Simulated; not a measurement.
Write the native input for the program that does the following.

| Property | Result |
| --- | --- |
| Task | band structure |
| Functional | r2SCAN |
| Potentials or basis | built-in PAW |
| Cutoff | 500 eV (not typed: the program's choice for these potentials) |
| k mesh | 5 × 5 × 5 |
| Occupations | fermi-dirac, width 0.05 eV |
| Spin | non-collinear spin, ferromagnetic start, spin-orbit coupling |
| Starting moments | [[0.707, 0.707, 0.0], [0.0, 0.0, 0.0], [0.0, 0.0, 0.0], [0.0, 0.0, 0.0]] μB |
| Path | [["G", "X", "M", "G", "R", "X"], ["M", "R"]] |
| Points for each segment of the path | 14 |

The system is YbAl3.

```
CELL_PARAMETERS angstrom
4.29210 0.00000 0.00000
0.00000 4.29210 0.00000
0.00000 0.00000 4.29210
ATOMIC_POSITIONS crystal
Yb 0.00000 0.00000 0.00000
Al 0.50000 0.00000 0.50000
Al 0.50000 0.50000 0.00000
Al 0.00000 0.50000 0.50000
```

The cell comes from a database or a generator and needn't be the stable form of this composition.

The input as run:

input.yaml

```yaml
crystal:
  lattice:
    - [4.2921, 0.0, 0.0]
    - [0.0, 4.2921, 0.0]
    - [0.0, 0.0, 4.2921]
  atoms:
    - { symbol: Yb, position: [0.0, 0.0, 0.0], spin: 1.0, spin_axis: [0.707, 0.707, 0.0] }
    - { symbol: Al, position: [0.5, 0.0, 0.5] }
    - { symbol: Al, position: [0.5, 0.5, 0.0] }
    - { symbol: Al, position: [0.0, 0.5, 0.5] }
hamiltonian:
  xc: r2scan
  pseudopotentials: { kind: paw_fr }
magnetization:
  noncollinear: true
  spin_orbit: true
kpoints:
  mp_grid: { grid: [5, 5, 5] }
  band_path:
    path:
      - [[0.0, 0.0, 0.0], [0.0, 0.5, 0.0], [0.5, 0.5, 0.0], [0.0, 0.0, 0.0], [0.5, 0.5, 0.5], [0.0, 0.5, 0.0]]
      - [[0.5, 0.5, 0.0], [0.5, 0.5, 0.5]]
    npoints: 14
scf:
  occupations: { method: fermi_dirac, width: 0.05 }
  n_extra_bands: 10
output:
  forces: true
  stress: true
  eigenvalues: true
  fatbands: true
```

Potentials or basis: built-in PAW.

Launch:

```console
$ dft run input.yaml --threads 2 --pin off --max-ram 5632MiB --backend cpu --events-out ev --progress --plain --runs-dir out
```

It gave:

The pressure is -4.7 GPa, the band gap on the k mesh is none (metal or under the smearing width) and the net moment is 0.00 μB per cell. The absolute moment is 0.00 μB per cell.

Caveat: the magnetic or orbital state may not be the lowest; without U or exact exchange the f levels are misplaced, which can close gaps and shift moments and volumes; the PAW data sets come from PBE, with cores solved anew for the run's functional, which leaves a small shift of forces and pressure; the starting moments weren't kept.

Wall time 40 s on 2 threads of AMD EPYC 9R45 96-Core Processor (Zen 5), on a shared host, peak memory 0.94 GiB.
